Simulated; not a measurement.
# KBr under changes of volume

One of the cells (35.937 Å³/atom); the others are scaled copies at fixed shape and fractional positions:

```xyz
2
Lattice="0.0000 3.3000 3.3000 3.3000 0.0000 3.3000 3.3000 3.3000 0.0000" Properties=species:S:1:pos:R:3 pbc="T T T"
Br    3.3000    3.3000    3.3000
K     0.0000    0.0000    0.0000
```

| Item | Value |
| --- | --- |
| Program | unnamed code |
| Functional | r2SCAN |
| Potentials or basis | all-electron LAPW, scalar-relativistic |
| Cutoff | 128 eV (chosen from the basis error) |
| Basis error allowed | 0.001 eV/atom |
| k mesh | 7 × 7 × 7 |
| Occupations | fermi-dirac, width 0.05 eV |
| Spin | no spin polarisation |

```tsv
volume (Å³/atom)	energy over the lowest point (meV/atom)	pressure (GPa)	gap on the mesh (eV)
33.781	?	?	?
34.500	3.62	0.8	5.20
35.218	1.00	0.4	5.14
35.937	0.00	0.1	5.08
36.656	0.45	-0.3	5.02
37.374	2.21	-0.5	4.97
38.093	5.11	-0.8	4.92
```

**Question.** What does the run at 33.781 Å³/atom give?

**Answer.** Energy over the lowest point 8.10 meV/atom; pressure 1.2 GPa; gap on the mesh 5.26 eV.

Worked out: A Birch-Murnaghan fit of order 3 (a polynomial in V^(-2/3)) to the other rows has its minimum at 36.06 Å³/atom with B0 = V·E''(V) = 15.9 GPa and B' = 4.7. It gives 8.07 meV/atom at 33.781 Å³/atom, against the run's 8.10, and -dE/dV = 1.2 GPa, against 1.2. A straight line through the other rows of the gap, of slope -2.84 eV per unit of ln V (its deformation potential), extrapolates to 5.26 eV, against the run's 5.26.

Energies are extrapolated to zero smearing.

Caveats: an odd mesh through Γ misses points on the zone boundary, where band edges often lie (some runs). Spin-orbit coupling on Br is left out.

Cost: 7 timed runs behind this (r2SCAN single point; inputs of 2 atoms) took 5.7 to 7.3 s of wall time each (median 6.6 s), on one thread of AMD EPYC 7R43 (Zen 3). Launch command: `dft run input.yaml --threads 1 --pin off --max-ram 3072MiB --backend cpu --events-out ev --progress --plain --runs-dir out`. The hosts were shared, so the times are rough. The program was a development build.
